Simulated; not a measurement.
# CaAu5: what symmetry allows forces and stress to be

```xyz
6
Lattice="-0.0597 4.0017 3.8855 3.9522 -0.0102 3.8360 3.9419 3.9419 0.0000" Properties=species:S:1:pos:R:3 pbc="T T T"
Ca    0.0891   -0.0891    0.0580
Au    5.9404    5.8854    5.7626
Au    4.8689    3.0149    4.8615
Au    4.9120    4.9742    2.8278
Au    2.9096    2.9719    2.8278
Au    2.8245    5.0594    4.8963
```

Method: DFT PBE, scalar-relativistic, plane waves, PAW.

Cutoff 420 eV; k points 8×8×8 on the computed 6-atom cell (Γ-centred); Gaussian smearing, width 0.10 eV; no spin polarisation.

This distorted cell has space group Cm, with 2 operations.

Question: Without a calculation: in which directions can each atom feel a force?

Answer: A force must be left unchanged by every operation that keeps its atom in place, so it lies in the space that those operations leave fixed. Atoms that the group maps onto each other feel forces of one size.
| atom | site symmetry | operations at the site | equivalent to atom | allowed force (Cartesian) |
| --- | --- | --- | --- | --- |
| Ca1 | m | 2 | 1 | in the plane normal to (0.71, 0.71, 0.00) |
| Au2 | m | 2 | 2 | in the plane normal to (0.71, 0.71, 0.00) |
| Au3 | m | 2 | 3 | in the plane normal to (0.71, 0.71, 0.00) |
| Au4 | 1 | 1 | 4 | any direction |
| Au5 | 1 | 1 | 4 | any direction |
| Au6 | m | 2 | 6 | in the plane normal to (0.71, 0.71, 0.00) |

That leaves 11 independent force components of 18, tied by 2 conditions that the forces sum to zero, so 9 remain. A relaxation in this cell that keeps the symmetry moves the atoms in these directions alone.

Question: And the stress tensor?

Answer: It must be invariant under the point group, which leaves 4 independent components: xx = yy. Further linear relations between components hold in this frame.

Question: Do the computed values obey this?

Answer: Yes. Forces (eV/Å):
```
Ca1 -0.220  0.220 -0.245
Au2 -0.012  0.012  0.014
Au3 -0.757  0.757 -1.020
Au4 -1.037 -0.825  1.392
Au5  0.825  1.037  1.392
Au6  1.202 -1.202 -1.532
```

Stress (GPa, compression positive, xx yy zz yz xz xy): 0.74 0.74 2.37 0.12 -0.12 0.40. The program imposes the same operations on density, forces and stress, so this confirms the analysis and is no independent test of the calculation.

Spin–orbit coupling is left out, which can shift energies with elements as heavy as these.

Time and hardware: the PBE single point behind this (6 atoms in its input) needed 3.1 min on one thread (processor not recorded). Command: `dft run input.yaml --threads 1 --pin off --max-ram 1331MiB --backend cpu --events-out ev --progress --plain --runs-dir out`. The program was a development build.
